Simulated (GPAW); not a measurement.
Runs of GPAW 26.7.0 on TePd. Symmetry: P6_3/mmc, No. 194, hexagonal system. Conventional cell: a = 4.152 Å, b = 4.152 Å, c = 5.672 Å, α = 90.00°, β = 90.00°, γ = 120.00°. Around Te (site symmetry -6m2) lie 6 Pd at 2.79 Å. Pd (site symmetry -3m) has 6 Te at 2.79 Å and 2 Pd at 2.84 Å as nearest neighbours. 

```tsv
task	level	cell	k mesh	optimizer	fmax	max steps	convergence	band path	mesh quality	gap on the mesh (eV)	pressure (GPa)	relaxed volume (Å³/atom)
relaxation of cell and atoms	PBEsol+D3(BJ)+ATM	relaxed	5 × 5 × 3	BFGS	0.02 eV/Å	60	density=1e-05 forces=0.0001	-	coarse	none	0.0	20.33
band structure	PBEsol	as given	6 × 6 × 4	-	-	-	-	GMKGALHA,LM,KH	not flagged	-	-1.2	-
relaxation of cell and atoms	PBEsol	relaxed	5 × 5 × 3	BFGS	0.02 eV/Å	60	density=1e-05 forces=0.0001	-	coarse	none	0.0	20.93
relaxation of cell and atoms	PBEsol+D3	relaxed	5 × 5 × 3	BFGS	0.02 eV/Å	60	density=1e-05 forces=0.0001	-	coarse	none	0.0	(a)
```

Alike in all rows: potentials or basis PAW data sets generated in the run's folder for this functional, pw; no spin polarisation; cutoff (eV) 600; smearing fermi-dirac 0.05 eV.

Task: Fill in the values left out.

Result: (a) 20.42.

Caveats: some runs use coarse meshes; the real-space grid changes only in steps as the cell moves (some runs); pairwise dispersion overbinds metals, which lowers pressure and volume (some runs).

A k mesh can miss the band edges, and the runs leave out spin-orbit coupling on Pd, Te.

A gap of «none» marks a metal or a gap under the smearing width.

Not every run made on this cell is shown here.

Timing: 4 timed runs behind this (inputs of 4 atoms) needed 3.3 to 7 min of wall time each, on one thread of Arm Neoverse V1 or Intel Xeon at 2.5 GHz (Skylake/Cascade Lake). Of these: PBEsol cell relaxation, 3.3 min; PBEsol band structure, 3.9 min; PBEsol+D3 cell relaxation, 5.5 min. This isn't a like-for-like benchmark. The hosts were shared with other jobs, which can slow a run.
